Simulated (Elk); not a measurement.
# HgS (P3_221): what TB-mBJ changes

```
Hg S
1.0
     4.14500    0.00000    0.00000
    -2.07250    3.58968    0.00000
     0.00000    0.00000    9.49600
Hg S
3 3
Direct
  0.71980 0.00000 0.66667
  0.00000 0.71980 0.33333
  0.28020 0.28020 0.00000
  0.48890 0.00000 0.16667
  0.00000 0.48890 0.83333
  0.51110 0.51110 0.50000
```

The conventional cell has a = 4.145 Å, b = 4.145 Å, c = 9.496 Å, α = 90.00°, β = 90.00°, γ = 120.00°. Around Hg (atom 1) lie 2 S at 2.37 Å. Around S (atom 4) lie 2 Hg at 2.37 Å.

Unless marked otherwise, the numbers come from PBEsol, all-electron APW+lo in Elk 11.2.3 with local patches, scalar-relativistic. k mesh 6×6×2, Fermi-Dirac smearing of 0.027 eV, RKmax 7.5. Cell and positions are as listed in the database, not relaxed.

Task: The PBEsol gap on a 6×6×4 mesh is 1.342 eV. What does the TB-mBJ potential give (6×6×4 mesh)?

Result: 2.136 eV with c = 1.284; the least direct gap is 2.176 eV.

Caveats: no spin-orbit coupling on heavy atoms; TB-mBJ has no energy functional, levels alone carry meaning.

Time and hardware: 3 timed runs behind this (inputs of 6 atoms) took 2 to 4.5 min of wall time each, on 2 threads of Arm Neoverse N1. Launch command: `OMP_NUM_THREADS=2 elk`. The hosts were shared with other jobs, which can slow a run.
